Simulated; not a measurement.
The cell is COD entry 5910030, as deposited and not checked against the literature; nothing was relaxed. It differs from other determinations.

An input for BaO: DFT, PBE, PAW with the program's default frozen-core files, scalar-relativistic.

```yaml
crystal:
  lattice:
    - [0.0, 2.75, 2.75]
    - [2.75, 0.0, 2.75]
    - [2.75, 2.75, 0.0]
  atoms:
    - { symbol: Ba, position: [0.0, 0.0, 0.0] }
    - { symbol: O, position: [0.5, 0.5, 0.5] }
kpoints:
  mp_grid: { grid: [9, 9, 9] }
scf:
  occupations: { method: fermi_dirac, width: 0.02 }
hamiltonian:
  xc: pbe
  pseudopotentials: { kind: paw }
output:
  forces: true
  stress: true
  eigenvalues: true
  efg: { contact_densities: true }
basis:
  ecutwfc: 500
```

The results part of the log:

```
SCF 1 converged in 7 iterations: F = -6519.536384 eV  dr2 = 6.40e-8
  greatest PAW one-centre occupation: 0.955 electrons in one spin orbital (limit 2), on the Ba atom at site 0 (counted from 0), in its partial waves of l = 0
SCF converged after 7 iterations
Free energy (F): -6519.536384 eV
Harris-Foulkes:  -6519.536384 eV  (|F-HF|=5.64e-8)
Internal energy: -6519.536384 eV  (E = F + TS)
E sigma→0 (E₀):  -6519.536384 eV
Fermi energy:    9.881638 eV
--- Per-component energies (eV) ---
  E_band       = -10.467698
  E_kinetic    = 345.580957
  E_local      = -552.942720  (includes V_loc(G=0)·N_el)
  E_nonlocal   = 105.284356
  E_hartree    = 197.716013
  E_xc         = -244.202070
  E_vxc        = -232.829308  (∫ρ·V_xc dr)
  E_paw        = -5383.538970  (= ΣΔE_a)
  E_vpaw       = -70.988742  (= ΣTr[D̂ρ^β])
  E_aug_tail   = 0.001042  (compensation charges beyond the density's cutoff)
  E_ewald      = -987.434990
  E_smearing   = -0.000000  (= −TS)
  E_closure    = -0.000000  (closes the sum)
  Σ components = -6519.536384   (vs F -6519.536384, Δ=0.00e0)
--- Forces (eV/Å), atoms counted from 1 ---
  atom   1  Ba    -0.00000000     0.00000000     0.00000000
  atom   2  O      0.00000000    -0.00000000     0.00000000
  max |Σ_I F_I| component: 3.35e-29 eV/Å
--- Stress (GPa, compression-positive) ---
        3.028844       0.000000       0.000000
        0.000000       3.028844       0.000000
        0.000000      -0.000000       3.028844
  P = ⅓ Tr σ = 3.0288 GPa (30.288 kbar)
--- PAW observables at the nuclei: V_zz in 10²¹ V/m², potentials from the cell's mean, atoms counted from 1 ---
  atom   1  Ba V_zz =    +0.000000   η = 0.0000   by run symmetry: forbidden
            electrostatic potential = -9626.265963 V   contact ρ = 2065465.760261 e/Å³
  atom   2  O  V_zz =    -0.000000   η = 0.0000   by run symmetry: forbidden
            electrostatic potential = -627.973164 V   contact ρ = 2158.208585 e/Å³
--- Band table (eV; the first three rows and the last of 35) ---
  k-point 0: bands = ["-16.9342", "-6.1993", "-1.4099", "-1.4099", "-1.4099", "8.3684", "8.3684", "8.3684", "12.5712", "13.6145", "13.6145", "13.6145"]
  k-point 1: bands = ["-16.9025", "-6.2899", "-1.4421", "-1.4249", "-1.4249", "8.1159", "8.2202", "8.2202", "13.0816", "13.4318", "13.8265", "13.8265"]
  k-point 2: bands = ["-16.8207", "-6.5200", "-1.5192", "-1.4623", "-1.4623", "7.6015", "7.8797", "7.8797", "13.2316", "14.4175", "14.4218", "14.4218"]
  k-point 34: bands = ["-16.5758", "-6.6278", "-2.5348", "-2.4377", "-1.5031", "7.4550", "8.5287", "8.6054", "12.9724", "13.9767", "15.9484", "18.0042"]
```

The run behind this (2 atoms in its input) needed 2.5 s of wall time on one thread (processor not recorded). The program was a development build.
